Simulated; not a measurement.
Theory: DFT PBE, scalar-relativistic, plane waves, PAW. All cells share a 420 eV cutoff and Γ-centred k meshes spaced at most about 0.3 Å⁻¹ (about 0.25 or finer for metals, 2π included). No spin polarisation in the final relaxations.

Temperature and zero-point effects are left out.

Two forms of Nb3AlC2 were relaxed alike.

1.

Space group P6_3/mmc (No. 194). a = 3.124 Å, b = 3.124 Å, c = 19.206 Å, α = 90.00°, β = 90.00°, γ = 120.00°
| atom | site | symmetry | x | y | z |
| --- | --- | --- | --- | --- | --- |
| Al | 2b | -6m2 | 0.0000 | 0.0000 | 0.7500 |
| Nb | 4f | 3m. | 0.6667 | 0.3333 | 0.3670 |
| Nb | 2a | -3m. | 0.0000 | 0.0000 | 0.5000 |
| C | 4f | 3m. | 0.3333 | 0.6667 | 0.4310 |

2.

Space group I4/mmm (No. 139). a = 4.219 Å, b = 4.219 Å, c = 9.858 Å, α = 90.00°, β = 90.00°, γ = 90.00°
```
atom  site  symmetry       x       y       z
  Al    2a     4/mmm  0.0000  0.0000  0.0000
  Nb    4d      -4m2  0.0000  0.5000  0.2500
  Nb    2b     4/mmm  0.5000  0.5000  0.0000
   C    4e       4mm  0.0000  0.0000  0.2814
```

Problem. Which would you expect to be lower, and how large is the difference?

Solution. Cell 1 is lower, by 0.37 eV/atom. Cell 1 has the MAX phase (312) type, space group P6_3/mmc (No. 194), 13.5 Å³/atom and no gap on its mesh; cell 2 has space group I4/mmm (No. 139), 14.6 Å³/atom and no gap. Counting C atoms around Al and Nb (those within 1.25 times the shortest such distance or 1.15 times the sum of covalent radii, 1.27 where that leaves under three; the shortest distance is added where it exceeds 1.18 times the sum of covalent radii; a slash parts the counts of unlike sites), cell 1 has Nb 3/6, Al 6 from 3.9 Å and cell 2 has Nb 2/4, Al 2 from 2.8 Å. The denser one is the lower, and pressure would at first widen the difference. Origin: cell 1 is a Materials Project cell, relaxed; cell 2 was invented.

With atoms moved at random, P6_3/mmc came back. Other cells relaxed within their symmetry can be saddle points.

Run times: of two of the runs behind this (PBE cell relaxation; inputs of 6 to 12 atoms), the shorter took 2.7 min of wall time and the longer 3.6 min, on one thread of Intel Xeon at 2.7 GHz. Launch command: `dft run input.yaml --threads 1 --pin off --max-ram 2560MiB --backend cpu --events-out ev --progress --plain --runs-dir out`. The hosts were shared, and the program was a development build.
